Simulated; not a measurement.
The system is MnCuO2 (Crednerite).

```
CELL_PARAMETERS angstrom
2.76500 -1.44200 0.00000
2.76500 1.44200 0.00000
-1.48671 0.00000 5.70755
ATOMIC_POSITIONS crystal
Cu 0.50000 0.50000 0.50000
Mn 0.00000 0.00000 0.00000
O 0.58400 0.58400 0.85700
O 0.41600 0.41600 0.14300
```

Base run:

* Program: an electronic-structure code
* Functional: r2SCAN
* Potentials or basis: all-electron LAPW, scalar-relativistic
* Cutoff: 474 eV
* Density cutoff: 1898 eV
* Basis error allowed: 0.002 eV/atom
* k mesh: 10 × 10 × 5
* Occupations: fermi-dirac, width 0.05 eV
* Spin: collinear spin, ferromagnetic start
* Starting moments: [0.6, 4.0, 0.0, 0.0] μB

Its results: pressure 18.7 GPa; net moment 3.98 μB per cell; site moments Cu +0.03; Mn +3.38; O +0.09 μB; largest force 6.889 eV/Å.

After a change of settings the same cell gave: pressure 6.7 GPa; net moment 3.58 μB per cell; site moments Cu +0.03; Mn +3.00; O +0.08 μB; largest force 5.612 eV/Å. Which change was it?
A. functional from r2SCAN to PBEsol
B. functional from r2SCAN to PBEsol; basis error allowed from 0.002 eV/atom to 0.001 eV/atom
C. functional from r2SCAN to LDA

C.

Caveats: the cell's inner coordinates are idealised or old, which leaves forces on the atoms; only a ferromagnetic start was run, and an antiferromagnetic order may lie lower in energy.

Not every run made on this cell is shown here.

Wall times with 4 atoms in the input: PBEsol single point, 46 s; PBEsol band structure, 91 s; LDA band structure, 93 s; r2SCAN band structure, 1.8 min. They ran on 4 threads of Arm Neoverse V2 or Intel Xeon 6975P-C (Granite Rapids). This isn't a like-for-like benchmark. The hosts were shared, and the program was a development build.
